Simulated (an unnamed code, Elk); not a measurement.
Band table of CdTe

```xyz
4
Lattice="4.6333 0.0000 0.0000 -2.3166 4.0125 0.0000 0.0000 0.0000 7.6024" Properties=species:S:1:pos:R:3 pbc="T T T"
Cd    0.0000    2.6750    0.0028
Cd    2.3166    1.3375    3.8040
Te    0.0000    2.6750    2.8481
Te    2.3166    1.3375    6.6494
```

Atoms are numbered in the order listed.

The cell is the one relaxed in the Materials Project (mp-12779), not relaxed further here; entries there can be hypothetical.

Spin–orbit coupling is left out, though it moves levels of the heavy atoms by tenths of an eV or more.

The calculation used DFT, TB-mBJ exchange potential with LDA correlation, all-electron APW+lo, Dirac cores, scalar-relativistic bands (Elk 11.2.3 with local patches).

Sampling and basis: a Γ-centred 7×7×4 k mesh, Fermi–Dirac smearing of 0.0272 eV, R·Kmax = 8 on the mean sphere radius, lmax = 10, no spin polarisation; the unnamed code's LAPW agrees with Elk's plain run of this crystal within 0.15 eV in the gap (where the two part, Elk's levels and gaps are left out).

Path points, in fractions of the reciprocal vectors: Γ (0.000, 0.000, 0.000), M (0.500, 0.000, 0.000), K (0.333, 0.333, 0.000), A (0.000, 0.000, 0.500), L (0.500, 0.000, 0.500), H (0.333, 0.333, 0.500). Levels in eV from the valence-band top; bands 17 to 49, counted from the lowest band of the run. The gap is 1.83 eV, direct at Γ.

```
# k(1/Å) point b17 b18 b19 b20 b21 b22 b23 b24 b25 b26 b27 b28 b29 b30 b31 b32 b33 b34 b35 b36 b37 b38 b39 b40 b41 b42 b43 b44 b45 b46 b47 b48 b49
0.000 Γ -10.66 -10.39 -8.36 -8.36 -8.36 -8.32 -8.32 -8.14 -8.14 -8.12 -8.12 -7.77 -3.79 -0.65 -0.65 -0.06 0.00 0.00 1.83 2.51 5.25 5.25 5.44 6.27 6.27 8.02 8.02 8.34 8.37 9.22 9.67 9.67 9.88
0.196 - -10.63 -10.38 -8.36 -8.35 -8.32 -8.31 -8.30 -8.15 -8.14 -8.12 -8.12 -7.73 -3.72 -1.22 -0.82 -0.72 -0.16 -0.10 2.45 3.05 4.99 5.46 5.62 6.16 6.65 7.27 7.87 7.91 9.12 9.81 10.15 10.49 10.71
0.391 - -10.53 -10.35 -8.34 -8.33 -8.28 -8.28 -8.19 -8.15 -8.14 -8.13 -8.11 -7.65 -3.56 -2.13 -1.82 -1.16 -0.46 -0.33 3.10 3.45 5.09 5.51 5.76 6.76 7.00 7.45 7.62 8.11 9.37 10.49 10.84 11.32 12.02
0.587 - -10.44 -10.32 -8.32 -8.31 -8.25 -8.25 -8.17 -8.15 -8.13 -8.11 -7.94 -7.58 -3.60 -2.82 -2.36 -1.45 -0.90 -0.56 3.22 3.42 4.86 5.78 5.84 7.02 7.64 8.44 8.88 9.12 9.24 9.77 10.99 12.08 12.43
0.783 M -10.39 -10.32 -8.31 -8.31 -8.24 -8.23 -8.18 -8.15 -8.13 -8.10 -7.78 -7.60 -3.70 -3.19 -2.29 -1.56 -1.16 -0.65 3.19 3.40 4.69 5.75 6.19 6.80 7.84 9.04 9.75 9.85 10.13 10.55 10.88 11.38 11.49
0.934 - -10.39 -10.32 -8.31 -8.30 -8.24 -8.24 -8.17 -8.15 -8.13 -8.11 -7.76 -7.59 -3.65 -3.19 -2.26 -1.75 -1.21 -0.89 3.60 3.73 4.55 5.78 6.18 7.04 7.71 8.92 9.33 9.57 9.62 10.46 10.76 11.19 11.68
1.084 - -10.36 -10.32 -8.31 -8.28 -8.25 -8.24 -8.16 -8.14 -8.14 -8.11 -7.70 -7.58 -3.51 -3.21 -2.39 -1.87 -1.37 -1.31 4.19 4.37 4.42 6.23 6.30 7.34 7.43 8.23 8.26 9.35 9.59 9.77 10.76 10.81 12.66
1.235 K -10.34 -10.34 -8.31 -8.26 -8.26 -8.24 -8.15 -8.14 -8.14 -8.12 -7.62 -7.62 -3.34 -3.34 -2.56 -1.64 -1.64 -1.49 4.10 4.66 4.66 6.82 6.82 7.07 7.35 7.35 8.52 8.98 8.98 9.49 10.56 12.11 12.41
1.461 - -10.39 -10.32 -8.31 -8.29 -8.25 -8.24 -8.15 -8.15 -8.13 -8.12 -7.83 -7.56 -3.52 -3.00 -2.17 -2.10 -1.19 -1.11 4.12 4.40 4.53 5.85 6.26 6.92 7.12 7.66 8.58 9.42 9.96 10.91 10.92 11.40 11.50
1.687 - -10.50 -10.34 -8.33 -8.32 -8.27 -8.27 -8.15 -8.15 -8.14 -8.13 -8.08 -7.62 -3.53 -2.18 -2.14 -1.44 -0.62 -0.57 3.45 3.99 5.00 5.15 6.00 6.25 6.97 7.61 8.32 8.45 9.84 10.01 10.95 11.29 12.06
1.913 - -10.61 -10.37 -8.35 -8.35 -8.31 -8.30 -8.30 -8.15 -8.14 -8.13 -8.12 -7.72 -3.69 -1.34 -1.01 -0.77 -0.19 -0.16 2.59 3.19 4.92 5.48 5.70 6.10 6.77 7.30 7.51 8.11 9.23 9.91 10.30 10.69 10.90
2.139 Γ -10.66 -10.39 -8.36 -8.36 -8.36 -8.32 -8.32 -8.14 -8.14 -8.12 -8.12 -7.77 -3.79 -0.65 -0.65 -0.06 0.00 0.00 1.83 2.51 5.25 5.25 5.44 6.27 6.27 8.02 8.02 8.34 8.37 9.22 9.67 9.67 9.88
2.277 - -10.64 -10.41 -8.36 -8.36 -8.34 -8.32 -8.32 -8.14 -8.14 -8.12 -8.12 -7.83 -3.59 -0.61 -0.61 -0.53 -0.05 -0.05 2.24 2.57 5.29 5.29 5.30 6.15 6.15 7.89 8.21 8.21 8.42 9.71 9.85 9.91 9.91
2.415 - -10.59 -10.45 -8.35 -8.35 -8.33 -8.33 -8.27 -8.14 -8.14 -8.12 -8.12 -7.99 -3.05 -1.40 -0.50 -0.50 -0.18 -0.18 2.71 2.78 5.30 5.41 5.41 5.89 5.89 6.91 8.64 8.75 8.75 9.47 10.28 10.28 10.91
2.552 A -10.52 -10.52 -8.34 -8.34 -8.34 -8.34 -8.15 -8.15 -8.13 -8.13 -8.13 -8.13 -2.28 -2.28 -0.34 -0.34 -0.34 -0.34 2.87 2.87 5.61 5.61 5.61 5.61 5.91 5.91 9.00 9.00 9.55 9.55 9.55 9.55 11.74
2.748 - -10.49 -10.49 -8.33 -8.33 -8.33 -8.33 -8.15 -8.15 -8.13 -8.13 -8.09 -8.09 -2.36 -2.36 -0.77 -0.77 -0.48 -0.48 3.34 3.34 5.10 5.10 5.92 5.92 6.14 6.14 8.99 8.99 9.34 9.34 10.10 10.10 11.42
2.944 - -10.43 -10.43 -8.30 -8.30 -8.30 -8.30 -8.16 -8.16 -8.12 -8.12 -7.97 -7.97 -2.78 -2.78 -1.21 -1.21 -0.78 -0.78 3.52 3.52 4.93 4.93 6.49 6.49 6.62 6.62 8.86 8.86 9.21 9.21 11.17 11.17 11.98
3.139 - -10.37 -10.37 -8.29 -8.29 -8.28 -8.28 -8.16 -8.16 -8.12 -8.12 -7.79 -7.79 -3.42 -3.42 -1.23 -1.23 -1.05 -1.05 3.20 3.20 4.63 4.63 7.10 7.10 7.59 7.59 9.01 9.01 9.85 9.85 11.64 11.64 13.38
3.335 L -10.35 -10.35 -8.28 -8.28 -8.27 -8.27 -8.16 -8.16 -8.12 -8.12 -7.70 -7.70 -3.70 -3.70 -1.19 -1.19 -1.15 -1.15 3.05 3.05 4.46 4.46 7.21 7.21 7.91 7.91 9.93 9.93 10.87 10.87 11.55 11.55 12.22
3.486 - -10.34 -10.34 -8.28 -8.28 -8.27 -8.27 -8.16 -8.16 -8.12 -8.12 -7.68 -7.68 -3.68 -3.68 -1.49 -1.49 -1.05 -1.05 3.27 3.27 4.69 4.69 6.66 6.66 8.16 8.16 9.56 9.56 10.81 10.81 11.71 11.71 12.30
3.637 - -10.33 -10.33 -8.28 -8.28 -8.27 -8.27 -8.15 -8.15 -8.13 -8.13 -7.64 -7.64 -3.63 -3.63 -1.90 -1.90 -1.00 -1.00 3.54 3.54 5.38 5.38 6.12 6.12 7.86 7.86 8.98 8.98 10.84 10.84 12.13 12.13 12.95
3.787 H -10.33 -10.33 -8.28 -8.28 -8.27 -8.27 -8.14 -8.14 -8.14 -8.14 -7.62 -7.62 -3.62 -3.62 -2.08 -2.08 -0.97 -0.97 3.61 3.61 5.68 5.68 6.15 6.15 8.03 8.03 8.10 8.10 11.12 11.12 12.08 12.08 13.64
4.013 - -10.35 -10.35 -8.28 -8.28 -8.27 -8.27 -8.15 -8.15 -8.13 -8.13 -7.70 -7.70 -3.49 -3.49 -1.76 -1.76 -1.04 -1.04 3.63 3.63 5.41 5.41 6.20 6.20 6.92 6.92 9.63 9.63 11.27 11.27 11.59 11.59 12.10
4.239 - -10.41 -10.41 -8.30 -8.30 -8.29 -8.29 -8.16 -8.16 -8.13 -8.13 -7.91 -7.91 -2.93 -2.93 -1.23 -1.23 -1.04 -1.04 3.79 3.79 5.00 5.00 5.96 5.96 6.91 6.91 9.03 9.03 9.66 9.66 11.43 11.43 12.54
4.465 - -10.48 -10.48 -8.33 -8.33 -8.32 -8.32 -8.15 -8.15 -8.13 -8.13 -8.07 -8.07 -2.39 -2.39 -0.86 -0.86 -0.54 -0.54 3.47 3.47 5.02 5.02 5.96 5.96 6.22 6.22 9.00 9.00 9.25 9.25 10.32 10.32 11.44
4.691 A -10.52 -10.52 -8.34 -8.34 -8.34 -8.34 -8.15 -8.15 -8.13 -8.13 -8.13 -8.13 -2.28 -2.28 -0.34 -0.34 -0.34 -0.34 2.87 2.87 5.61 5.61 5.61 5.61 5.91 5.91 9.00 9.00 9.55 9.55 9.55 9.55 11.74
```

Wall times with 4 atoms in the input: unnamed code, 3.1 min on one thread (processor not recorded). The times give a sense of scale. Some hosts were shared, so the times are rough. The unnamed code was a development build.
